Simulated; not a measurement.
Crystal: NiS (Millerite).

```xyz
6
Lattice="4.8095 2.7768 1.0500 -4.8095 2.7768 1.0500 0.0000 -5.5535 1.0500" Properties=species:S:1:pos:R:3 pbc="T T T"
Ni    1.2670    0.7315    0.2772
Ni    0.0000   -1.4630    0.2772
Ni   -1.2670    0.7315    0.2772
S    -1.6218   -0.9363    1.9416
S     0.0000    1.8727    1.9416
S     1.6218   -0.9363    1.9416
```

```yaml
Program: an electronic-structure code
Task: relaxation of cell and atoms
Functional: BLYP
Potentials_or_basis: built-in PAW
Cutoff: "420 eV (not typed: the program's choice for these potentials)"
k_mesh: 9 × 9 × 9
Occupations: fermi-dirac, width 0.05 eV
Spin: collinear spin, ferromagnetic start
Starting_moments: "[1.0, 1.0, 1.0, 0.0, 0.0, 0.0] μB"
```

At the start: volume 14.02 Å³/atom.

**Question.** How do energy, volume and symmetry change on relaxing?

**Answer.** It ends after 6 steps and the volume is 14.91 Å³/atom (+6.4 %); space group R3m (No. 160, to 0.05 Å); moment 0.00 μB per cell.

Step by step:
```tsv
step	energy change (eV)	largest force (eV/Å)	volume (Å³)
1	0.0000	0.1440	84.13
2	-0.0856	0.1177	86.81
3	-0.1124	0.0257	89.18
4	-0.1128	0.0142	89.45
5	-0.1128	0.0021	89.48
6	-0.1141	0.0021	89.48
```

Final structure:
```xyz
6
Lattice="4.9004 2.8292 1.0757 -4.9004 2.8292 1.0757 0.0000 -5.6585 1.0757" Properties=species:S:1:pos:R:3 pbc="T T T"
Ni    1.2913    0.7455    0.2776
Ni    0.0000   -1.4910    0.2776
Ni   -1.2913    0.7455    0.2776
S    -1.6431   -0.9486    1.9956
S     0.0000    1.8973    1.9956
S     1.6431   -0.9486    1.9956
```

Caveat: the plane-wave basis is chosen anew once the cell has moved, so the energies of steps on either side of that aren't comparable; the PAW data sets come from PBE, with cores solved anew for the run's functional, which leaves a small shift of forces and pressure; the starting moments weren't kept.

Time and hardware: the BLYP cell relaxation behind this (6 atoms in its input) needed 2 min on 2 threads of Intel Xeon Platinum 8488C (Sapphire Rapids), with a peak memory of 0.81 GiB. Launch command: `dft run input.yaml --threads 2 --pin off --max-ram 5632MiB --backend cpu --events-out ev --progress --plain --runs-dir out`. The host was shared, so the time is rough. The program was a development build.
